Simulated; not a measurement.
## What internal relaxation does to the elastic constants of InGaP₂

These are results of an electronic-structure code, DFT LDA, scalar-relativistic, plane waves, PAW, not measurements. Plane waves to 420 eV; Γ-centred k mesh 12×12×12; fixed occupations. No spin polarisation.

Equilibrium structure at this level:
```
In Ga P
1.0
     1.98192    1.14426    6.50489
    -1.98192    1.14426    6.50489
     0.00000   -2.28852    6.50489
In Ga P
1 1 2
Direct
  0.50077 0.50077 0.50077
  0.00002 0.00002 0.00002
  0.11931 0.11931 0.11931
  0.62990 0.62990 0.62990
```

Clamped-ion constants (GPa, Voigt order; atoms follow the strain homogeneously):
C11 = 167.7, C12 = 41.5, C13 = 25.3, C14 = -25.6, C22 = 167.7, C23 = 25.3, C24 = 25.6, C33 = 193.4, C44 = 47.4, C55 = 47.4, C56 = -25.6, C66 = 63.1 GPa; the others vanish.

What are the constants once the atoms relax in each strained cell?

## Answers

```
138.4  48.3  42.8 -12.1   0.0   0.0
 48.3 138.4  42.8  12.1   0.0   0.0
 42.8  42.8 157.5   0.0   0.0   0.0
-12.1  12.1   0.0  37.3   0.0   0.0
  0.0   0.0   0.0   0.0  37.3 -12.1
  0.0   0.0   0.0   0.0 -12.1  45.1
```
The Voigt shear modulus goes from 60.7 to 44.0 GPa and the Voigt bulk modulus from 79.2 to 78.0 GPa. Relaxation subtracts ΛᵀK⁻¹Λ/V, with Λ the forces that a strain puts on the atoms and K the zone-centre force constants. At a stable cell this can only lower the diagonal constants, and it acts only for strains that share their symmetry with an optical mode; elsewhere, and where the coupling is weak, the constants hardly move.

Run time: one of the runs behind this, the LDA elastic-constant run (4 atoms in its input), took 11 min of wall time on 2 threads of AMD EPYC 7R43 (Zen 3), with a peak memory of 1.6 GiB. Command: `dft run input.yaml --threads 2 --pin off --max-ram 6144MiB --backend cpu --events-out ev --progress --plain --runs-dir out`. The host was shared, and the program was a development build.
